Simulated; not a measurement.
**Au: the effect of functional**

Au:

```xyz
2
Lattice="1.4299 -2.5896 0.0000 1.4299 2.5896 0.0000 0.0000 0.0000 4.9576" Properties=species:S:1:pos:R:3 pbc="T T T"
Au    1.4299    0.8563    1.2394
Au    1.4299   -0.8563    3.7182
```

This isn't the form of Au at room conditions, which is fcc.

The cell isn't the ideal one: volume scaled by 1.04.

Alike in all runs:

| Item | Value |
| --- | --- |
| Program | unnamed code |
| Task | single point |
| Potentials or basis | all-electron LAPW, scalar-relativistic |
| Cutoff | 253 eV (chosen from the basis error) |
| Basis error allowed | 0.001 eV/atom |
| k mesh | 11 × 11 × 6 |
| Occupations | fermi-dirac, width 0.05 eV |
| Spin | no spin polarisation |

```tsv
functional	pressure (GPa)
LDA	?
PBEsol	-10.2
r2SCAN	-5.6
```

Problem. What does the run with functional LDA give?

Solution. Pressure -14.3 GPa.

Wall-clock times with 2 atoms in the input: LDA single point, 92 s; PBEsol single point, 1.7 min; r2SCAN single point, 2 min. They ran on one thread of Arm Neoverse N1. Each time covers all that its run computed. The hosts were shared, so the times are rough. The program was a development build.
